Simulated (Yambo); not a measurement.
# K2S (Fm-3m) in Yambo: convergence with bands in self energy

Aim: find how far bands in self energy must go before the results for K2S settle, at PBEsol. This setting moves, with any that are tied to it; all else stays.

Program: Yambo 5.3.0. These are calculated values, not measurements. Logs are shortened: lines on timing, memory, paths and dates and some standing lists are left out, and cuts for length are marked.

## 1. The structure

It takes space group Fm-3m (No. 225, cubic). Conventional cell: a = 7.414 Å, b = 7.414 Å, c = 7.414 Å, α = 90.00°, β = 90.00°, γ = 90.00°. K (site symmetry -43m) has 4 S at 3.21 Å as nearest neighbours. Around S (site symmetry m-3m) lie 8 K at 3.21 Å.

The cell is a database's computed one.

## 2. With bands in self energy 32

g0w03.in

```
gw0
dyson
el_el_corr
rim_cut
HF_and_locXC
ppa
em1d
RandQpts= 1000000
RandGvec= 50 RL
EXXRLvcs= 74 Ry
VXCRLvcs= 74 Ry
Chimod= "HARTREE"
% BndsRnXp
 1 | 132 |
%
NGsBlkXp= 5 Ry
% LongDrXp
 1 | 1 | 1 |
%
PPAPntXp= 27.21138 eV
% GbndRnge
 1 | 32 |
%
GTermKind= "none"
DysSolver= "n"
ExtendOut
% QPkrange
 1 | 1 | 12 | 14 |
 7 | 7 | 12 | 14 |
%
```

scf.in

```
&CONTROL
  calculation = 'scf'
  prefix = 'pwscf'
  outdir = './tmp'
  pseudo_dir = './pseudo'
/
&SYSTEM
  ibrav = 0
  nat = 3
  ntyp = 2
  ecutwfc = 74
  nbnd = 19
  occupations = 'smearing'
  smearing = 'fd'
  degauss = 0.00367493
  force_symmorphic = .true.
/
&ELECTRONS
  conv_thr = 6d-10
  electron_maxstep = 120
  mixing_beta = 0.5
/
ATOMIC_SPECIES
K     39.0983 K.upf
S     32.0600 S.upf
CELL_PARAMETERS bohr
   0.0000000000    7.0051003424    7.0051003424
   7.0051003424    0.0000000000    7.0051003424
   7.0051003424    7.0051003424    0.0000000000
ATOMIC_POSITIONS bohr
K      3.5025501712    3.5025501712    3.5025501712
K     10.5076505136   10.5076505136   10.5076505136
S      0.0000000000    0.0000000000    0.0000000000
K_POINTS automatic
6 6 6 0 0 0
```

nscf.in

```
&CONTROL
  calculation = 'nscf'
  prefix = 'pwscf'
  outdir = './tmp'
  pseudo_dir = './pseudo'
/
&SYSTEM
  ibrav = 0
  nat = 3
  ntyp = 2
  ecutwfc = 74
  nbnd = 132
  occupations = 'fixed'
  force_symmorphic = .true.
/
&ELECTRONS
  conv_thr = 1d-08
  diago_full_acc = .true.
  diago_thr_init = 1d-06
/
ATOMIC_SPECIES
K     39.0983 K.upf
S     32.0600 S.upf
CELL_PARAMETERS bohr
   0.0000000000    7.0051003424    7.0051003424
   7.0051003424    0.0000000000    7.0051003424
   7.0051003424    7.0051003424    0.0000000000
ATOMIC_POSITIONS bohr
K      3.5025501712    3.5025501712    3.5025501712
K     10.5076505136   10.5076505136   10.5076505136
S      0.0000000000    0.0000000000    0.0000000000
K_POINTS automatic
4 4 4 0 0 0
```

Potentials or basis: PseudoDojo 0.4.1 SR PBEsol standard.

Started as:

```console
$ OMP_NUM_THREADS=1 pw.x -in scf.in > scf.out
$ OMP_NUM_THREADS=1 pw.x -in nscf.in > nscf.out
$ cd tmp/pwscf.save; p2y; mv SAVE ../..; cd ../..
$ OMP_NUM_THREADS=1 yambo
$ mkdir -p g0w03; ln -s $PWD/g0w00/ndb.pp* g0w03/
$ mkdir -p g0w03; ln -s $PWD/g0w00/ndb.RIM g0w03/
$ OMP_NUM_THREADS=1 yambo -F g0w03.in -J g0w03 -C g0w03_out
```

The run converged. Its results:

| Quantity | Value |
| --- | --- |
| Band gap on the k mesh, mean-field level | 2.27 eV, indirect (least direct gap 2.47 eV) |
| Quasiparticle gap | 3.61 eV |
| Least direct quasiparticle gap | 3.80 eV |
| Quasiparticle gap at Γ | 3.80 eV |
| Band gap of the same states before the correction | 2.27 eV |

## 3. With bands in self energy 52

g0w04.in

```
gw0
dyson
el_el_corr
rim_cut
HF_and_locXC
ppa
em1d
RandQpts= 1000000
RandGvec= 50 RL
EXXRLvcs= 74 Ry
VXCRLvcs= 74 Ry
Chimod= "HARTREE"
% BndsRnXp
 1 | 132 |
%
NGsBlkXp= 5 Ry
% LongDrXp
 1 | 1 | 1 |
%
PPAPntXp= 27.21138 eV
% GbndRnge
 1 | 52 |
%
GTermKind= "none"
DysSolver= "n"
ExtendOut
% QPkrange
 1 | 1 | 12 | 14 |
 7 | 7 | 12 | 14 |
%
```

scf.in is that of step 2.

nscf.in is that of step 2.

Potentials or basis: PseudoDojo 0.4.1 SR PBEsol standard.

Started as:

```console
$ OMP_NUM_THREADS=1 pw.x -in scf.in > scf.out
$ OMP_NUM_THREADS=1 pw.x -in nscf.in > nscf.out
$ cd tmp/pwscf.save; p2y; mv SAVE ../..; cd ../..
$ OMP_NUM_THREADS=1 yambo
$ mkdir -p g0w04; ln -s $PWD/g0w00/ndb.pp* g0w04/
$ mkdir -p g0w04; ln -s $PWD/g0w00/ndb.RIM g0w04/
$ OMP_NUM_THREADS=1 yambo -F g0w04.in -J g0w04 -C g0w04_out
```

Results (log left out):

* Band gap on the k mesh, mean-field level: 2.27 eV, indirect (least direct gap 2.47 eV)
* Quasiparticle gap: 3.82 eV
* Least direct quasiparticle gap: 4.00 eV
* Quasiparticle gap at Γ: 4.00 eV
* Band gap of the same states before the correction: 2.27 eV

## 4. With bands in self energy 92

g0w05.in

```
gw0
dyson
el_el_corr
rim_cut
HF_and_locXC
ppa
em1d
RandQpts= 1000000
RandGvec= 50 RL
EXXRLvcs= 74 Ry
VXCRLvcs= 74 Ry
Chimod= "HARTREE"
% BndsRnXp
 1 | 132 |
%
NGsBlkXp= 5 Ry
% LongDrXp
 1 | 1 | 1 |
%
PPAPntXp= 27.21138 eV
% GbndRnge
 1 | 92 |
%
GTermKind= "none"
DysSolver= "n"
ExtendOut
% QPkrange
 1 | 1 | 12 | 14 |
 7 | 7 | 12 | 14 |
%
```

scf.in is that of step 3.

nscf.in is that of step 3.

Started as:

```console
$ OMP_NUM_THREADS=1 pw.x -in scf.in > scf.out
$ OMP_NUM_THREADS=1 pw.x -in nscf.in > nscf.out
$ cd tmp/pwscf.save; p2y; mv SAVE ../..; cd ../..
$ OMP_NUM_THREADS=1 yambo
$ mkdir -p g0w05; ln -s $PWD/g0w00/ndb.pp* g0w05/
$ mkdir -p g0w05; ln -s $PWD/g0w00/ndb.RIM g0w05/
$ OMP_NUM_THREADS=1 yambo -F g0w05.in -J g0w05 -C g0w05_out
```

Results (log left out):

```
Band gap on the k mesh, mean-field level          : 2.27 eV, indirect (least direct gap 2.47 eV)
Quasiparticle gap                                 : 3.93 eV
Least direct quasiparticle gap                    : 4.10 eV
Quasiparticle gap at Γ                            : 4.10 eV
Band gap of the same states before the correction : 2.27 eV
```

## 5. With bands in self energy 132

g0w01.in

```
gw0
dyson
el_el_corr
rim_cut
HF_and_locXC
ppa
em1d
RandQpts= 1000000
RandGvec= 50 RL
EXXRLvcs= 74 Ry
VXCRLvcs= 74 Ry
Chimod= "HARTREE"
% BndsRnXp
 1 | 132 |
%
NGsBlkXp= 5 Ry
% LongDrXp
 1 | 1 | 1 |
%
PPAPntXp= 27.21138 eV
% GbndRnge
 1 | 132 |
%
GTermKind= "none"
DysSolver= "n"
ExtendOut
% QPkrange
 1 | 1 | 12 | 14 |
 7 | 7 | 12 | 14 |
%
```

scf.in is that of step 4.

nscf.in is that of step 4.

Potentials or basis: PseudoDojo 0.4.1 SR PBEsol standard.

Started as:

```console
$ OMP_NUM_THREADS=1 pw.x -in scf.in > scf.out
$ OMP_NUM_THREADS=1 pw.x -in nscf.in > nscf.out
$ cd tmp/pwscf.save; p2y; mv SAVE ../..; cd ../..
$ OMP_NUM_THREADS=1 yambo
$ mkdir -p g0w01; ln -s $PWD/g0w00/ndb.pp* g0w01/
$ mkdir -p g0w01; ln -s $PWD/g0w00/ndb.RIM g0w01/
$ OMP_NUM_THREADS=1 yambo -F g0w01.in -J g0w01 -C g0w01_out
```

Yambo's report:

```text
[... sections 02.01 to 02.04 as in the set-up run ...]

  [02.05] Energies & Occupations
  ==============================

  [X] === General ===
  [X] Electronic Temperature                        :  0.000000  0.000000 [eV K]
  [X] Bosonic    Temperature                        :  0.000000  0.000000 [eV K]
  [X] Finite Temperature mode                       : no
  [X] El. density                                   :  0.23558E+24 [cm-3]
  [X] Fermi Level                                   :  2.549839 [eV]

  [X] === Gaps and Widths ===
  [X] Conduction Band Min                           :  2.271835 [eV]
  [X] Valence Band Max                              :  0.000000 [eV]
  [X] Filled Bands                                  :  12
  [X] Empty Bands                                   :   13  132
  [X] Direct Gap                                    :  2.468811 [eV]
  [X] Direct Gap localized at k                     :  1
  [X] Indirect Gap                                  :  2.271835 [eV]
  [X] Indirect Gap between kpts                     :   7   1
  [X] Last valence band width                       :  0.196976 [eV]
  [X] 1st conduction band width                     :  2.352853 [eV]

 [03] Transferred momenta grid and indexing
 ==========================================

 IBZ Q-points                                      :   8
 BZ  Q-points                                      :   64

 K/Q-points units:
 rlu = crystal or reduced units; cc = cartesian coordinates; iku = interal k-units

 Q [1]          [rlu]:  0.000000  0.000000  0.000000
 Q [2]          [rlu]:  0.91413E-17  0.91413E-17  0.25000
 Q [3]          [rlu]: -0.18283E-16 -0.18283E-16 -0.50000
 Q [4]          [rlu]: -0.21289E-17  0.25000      0.25000
 Q [5]          [rlu]: -0.24520E-16  0.25000      0.50000
 Q [6]          [rlu]: -0.18283E-16  0.25000     -0.25000
 Q [7]          [rlu]:  0.42578E-17 -0.50000     -0.50000
 Q [8]          [rlu]:  0.250000 -0.500000 -0.250000

 [04] Coloumb potential Random Integration (RIM)
 ===============================================

 Summary of Coulomb integrals for non-metallic bands |Q|[au] RIM/Bare

 Q [1] 0.100000E-4 0.997530 * Q [2] 0.194194 1.068569
 Q [4] 0.224236 1.067204 * Q [6] 0.317118 1.029847
 Q [5] 0.371853 1.022730 * Q [3] 0.388388 1.020753
 Q [7] 0.448472 1.017560 * Q [8] 0.501407 1.014592

 [05] Dipoles
 ============

  [05.01] Setup: observables and procedures
  =========================================

  [WARNING] [x,Vnl] slows the Dipoles computation. To neglect it rename the ns.kb_pp file
  [WF-Oscillators/G space/Transverse up loader] Normalization (few states)  min/max  :  0.60715E-17   1.0000

  [WR./g0w01//ndb.dipoles]--------------------------------------------------------
   Brillouin Zone Q/K grids (IBZ/BZ)                :    8   64    8   64
   RL vectors                                       :   8801 [WF]
   Fragmentation                                    : yes
   Electronic Temperature                           :  0.000000 [K]
   Bosonic    Temperature                           :  0.000000 [K]
   DIP band range                                   :    1  132
   DIP band range limits                            :  12  13
   DIP e/h energy range                             : -1.000000 -1.000000 [eV]
   RL vectors in the sum                            :   8801
   [r,Vnl] included                                 : yes
   Bands ordered                                    : yes
   Direct v evaluation                              : no
   Approach used                                    : G-space v
   Dipoles computed                                 : R V P [G-space]
   Wavefunctions                                    : Perdew, Burke & Ernzerhof SOL(X)+Perdew, Burke & Ernzerhof SOL(C)

 [06] Dynamic Dielectric Matrix (PPA)
 ====================================

 [07] Local Exchange-Correlation + Non-Local Fock
 ================================================

 [VXC] Plane waves :   7583
 [EXS] Plane waves :   7583

 QP @ state[ 1 ] K range:  1  1
 QP @ state[ 1 ] b range:  12  14
 QP @ state[ 2 ] K range:   7   7
 QP @ state[ 2 ] b range:  12  14

 [xc] Functional : Perdew, Burke & Ernzerhof SOL(X)+Perdew, Burke & Ernzerhof SOL(C)
 [xc] LIBXC used to calculate xc functional
  PP Number of Atomic Species                      :  2
  NLCC RL compoments                               :   58887
  PP Number of Atomic Species                      :  2
  NLCC RL compoments                               :   58887
 [WR./g0w01//ndb.HF_and_locXC]---------------------------------------------------
  Brillouin Zone Q/K grids (IBZ/BZ)                :    8   64    8   64
  RL vectors                                       :   8801 [WF]
  Fragmentation                                    : no
  Electronic Temperature                           :  0.000000 [K]
  Bosonic    Temperature                           :  0.000000 [K]
  Green`s function   wavefunctions                 : Perdew, Burke & Ernzerhof SOL(X)+Perdew, Burke & Ernzerhof SOL(C)
  Total number of QP states                        :   6
  Exchange RL vectors                              :   7583
  Exchange summation bands                         :  12
  RIM RL components                                :   51
  RIM random points                                :  1000000

 [xc] E_xc :  -10.82516 [Ha]
      E_xc :  -21.65031 [Ry]

  Local XC kind (lXC) : Perdew, Burke & Ernzerhof SOL(X)+Perdew, Burke & Ernzerhof SOL(C)
  Non-Local XC kind (nlXC) : Hartree-Fock

  Corrections @ K [1] :  [eV]
 <12|nlXC|12> = -14.96267  0.14947E-16 <12|lXC|12> = -11.52793 -0.94408E-16
 <13|nlXC|13> = -3.222323  0.61631E-19 <13|lXC|13> = -6.431241 -0.18882E-15
 <14|nlXC|14> = -4.102827 -0.11686E-17 <14|lXC|14> = -9.009357  0.000000

  Corrections @ K [7] :  [eV]
 <12|nlXC|12> = -15.43001  0.47625E-17 <12|lXC|12> = -11.91488  0.000000
 <13|nlXC|13> = -2.648962  0.19569E-17 <13|lXC|13> = -6.025015  0.23602E-16
 <14|nlXC|14> = -3.961673  0.81975E-19 <14|lXC|14> = -8.511136  0.35403E-16

 [08] Dyson equation: Newton solver
 ==================================

  [08.01] G0W0 (W PPA)
  ====================

  [  GW  ] Bands range     :    1  132
  [GW/PPA] G damping       :  0.100000 [eV]

  QP @ state[ 1 ] K range:  1  1
  QP @ state[ 1 ] b range:  12  14
  QP @ state[ 2 ] K range:   7   7
  QP @ state[ 2 ] b range:  12  14

   Current Q-pt index             :  1
   :: PP condition fails/total    :  0.213788
   :: Time ordering fails/rest    :  0.499221
   :: Mean rel dev of PP cond     :  0.213714
   Current Q-pt index             :  2
   :: PP condition fails/total    :  0.208956
   :: Time ordering fails/rest    :  0.501394
   :: Mean rel dev of PP cond     :  0.208881
   Current Q-pt index             :  3
   :: PP condition fails/total    :  0.218060
   :: Time ordering fails/rest    :  0.503425
   :: Mean rel dev of PP cond     :  0.217997
   Current Q-pt index             :   4
   :: PP condition fails/total    :  0.214138
   :: Time ordering fails/rest    :  0.500156
   :: Mean rel dev of PP cond     :  0.214068
   Current Q-pt index             :   5
   :: PP condition fails/total    :  0.213088
   :: Time ordering fails/rest    :  0.498109
   :: Mean rel dev of PP cond     :  0.213027
   Current Q-pt index             :   6
   :: PP condition fails/total    :  0.212878
   :: Time ordering fails/rest    :  0.505538
   :: Mean rel dev of PP cond     :  0.212807
   Current Q-pt index             :   7
   :: PP condition fails/total    :  0.220581
   :: Time ordering fails/rest    :  0.500337
   :: Mean rel dev of PP cond     :  0.220513
   Current Q-pt index             :   8
   :: PP condition fails/total    :  0.213928
   :: Time ordering fails/rest    :  0.496904
   :: Mean rel dev of PP cond     :  0.213874

  [08.02] QP properties and I/O
  =============================

  Legend (energies in eV)
  - B  : Band       - Eo  : bare energy
  - E  : QP energy  - Z   : Renormalization factor
  - So : Sc(Eo)     - S   : Sc(E)
  - dSp: Sc derivative precision

  - lXC: Local XC (Perdew, Burke & Ernzerhof SOL(X)+Perdew, Burke & Ernzerhof SOL(C))
  -nlXC: non-Local XC (Hartree-Fock)

  QP [eV] @ K [1] (iku):  0.000000  0.000000  0.000000
   B=12 Eo= -0.20 E= -1.55 E-Eo= -1.35 Re(Z)=0.80 Im(Z)=-0.155578E-2 nlXC= -14.9627 lXC= -11.5279 So=  1.73717
   B=13 Eo=  2.27 E=  2.60 E-Eo=  0.33 Re(Z)=0.85 Im(Z)=-0.122516E-2 nlXC= -3.22232 lXC= -6.43124 So= -2.82014
   B=14 Eo=  5.42 E=  6.81 E-Eo=  1.40 Re(Z)=0.84 Im(Z)=-0.158462E-2 nlXC= -4.10283 lXC= -9.00936 So= -3.24668

  QP [eV] @ K [7] (iku): -0.500000  0.000000  0.000000
   B=12 Eo=  0.00 E= -1.38 E-Eo= -1.38 Re(Z)=0.80 Im(Z)=-0.152888E-2 nlXC= -15.4300 lXC= -11.9149 So=  1.78196
   B=13 Eo=  3.42 E=  3.83 E-Eo=  0.41 Re(Z)=0.85 Im(Z)=-0.126608E-2 nlXC= -2.64896 lXC= -6.02501 So= -2.89085
   B=14 Eo=  5.22 E=  6.34 E-Eo=  1.12 Re(Z)=0.84 Im(Z)=-0.160854E-2 nlXC= -3.96167 lXC= -8.51114 So= -3.22449

  [WR./g0w01//ndb.QP]-------------------------------------------------------------
   Lattice constants                                :  7.005100  7.005100  7.005100
   Coulomb cutoff potential                         : none
   Electronic Temperature                           :  0.000000 [K]
   Bosonic    Temperature                           :  0.000000 [K]
   Green`s function   energies                      : Perdew, Burke & Ernzerhof SOL(X)+Perdew, Burke & Ernzerhof SOL(C)
   wavefunctions                                    : Perdew, Burke & Ernzerhof SOL(X)+Perdew, Burke & Ernzerhof SOL(C)
   PPA    diel. fun.  energies                      : Perdew, Burke & Ernzerhof SOL(X)+Perdew, Burke & Ernzerhof SOL(C)
   wavefunctions                                    : Perdew, Burke & Ernzerhof SOL(X)+Perdew, Burke & Ernzerhof SOL(C)
   QP tot states                                    :   6
   GW solver                                        : Newton
   GW approximation                                 : PPA
   PPA imaginary Energy                             :  27.21138 ev
   RIM G`s                                          :   51
   RIM random pts                                   :  1000000
   dS/dw steps                                      :  2
   dS/dw step                                       :  0.100000 ev
   X G`s                                            :  169 used
   X G`s                                            :  169 disk
   X bands                                          :    1  132
   X poles                                          :  100.0000 o/o
   X e/h E range                                    : -1.000000 -1.000000 ev
   X Hxc Kernel                                     : HARTREE
   X BZ energy Double Grid                          : no
   X Optical Averaged directions                    : none
   Sc/G bands                                       :    1  132
   Sc/G damping                                     :  0.100000 ev
   Sc bands terminator                              : no
   Sx RL components                                 :   7583

   QP @ state[ 1 ] K range                          :  1  1
   QP @ state[ 1 ] b range                          :  12  14
   QP @ state[ 2 ] K range                          :   7   7
   QP @ state[ 2 ] b range                          :  12  14
   GF energies kind                                 : Perdew, Burke & Ernzerhof SOL(X)+Perdew, Burke & Ernzerhof SOL(C)
   GF WF`s kind                                     : Perdew, Burke & Ernzerhof SOL(X)+Perdew, Burke & Ernzerhof SOL(C)
   Xs energies kind                                 : Perdew, Burke & Ernzerhof SOL(X)+Perdew, Burke & Ernzerhof SOL(C)
   Xs WF`s kind                                     : Perdew, Burke & Ernzerhof SOL(X)+Perdew, Burke & Ernzerhof SOL(C)
```

What came out:

* Band gap on the k mesh, mean-field level: 2.27 eV, indirect (least direct gap 2.47 eV)
* Quasiparticle gap: 3.98 eV
* Least direct quasiparticle gap: 4.15 eV
* Quasiparticle gap at Γ: 4.15 eV
* Band gap of the same states before the correction: 2.27 eV

## 6. The series at a glance

```
bands in self energy  quasiparticle gap at the points computed (eV)
                  32                                          3.607
                  52                                          3.818
                  92                                          3.931
                 132                                          3.981
```

Against the tightest run, the quasiparticle gap at the points computed stays within 0.05 eV from 92 on. The tightest run that finished is the yardstick and may itself not be fully converged.

Caveats: this version prints the column dSc/dw multiplied by 27.2.

Time and hardware: 4 timed runs behind this (inputs of 3 atoms) took 23 to 70 s of wall time each, on one thread of Arm Neoverse V2. The hosts were shared with other jobs, which can slow a run. The ground-state runs before Yambo's aren't counted.
